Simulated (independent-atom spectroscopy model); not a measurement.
# ErN: microprobe k-ratios

Material: ErN, density 10.567 g/cm³ (from a cell in the Crystallography Open Database). k-ratios are calculated against notional pure-element standards by Monte Carlo with 8000 tracks; absorption is included, secondary fluorescence is not, and H to Be give no line. Absorption of lines under 1 keV comes from tables that are poor there, so their k-ratios are uncertain by tens of per cent; lines near an edge of the matrix are ill-defined too.

Beam 15 keV at normal incidence, take-off angle 52.5°.

| line | mass share (%) | k-ratio | k / mass fraction | escaping fraction | mean depth (nm) |
| --- | --- | --- | --- | --- | --- |
| Er Lα | 92.3 | 0.870 | 0.94 | 0.97 | 120 |
| N Kα | 7.7 | 0.0334 | 0.43 | 0.19 | 190 |

Run: 0.54 s of CPU time on 1 thread of Intel(R) Xeon(R) Processor @ 2.60GHz (shared host), peak memory 0.87 GiB. The time includes the standards where they had not yet been cached.
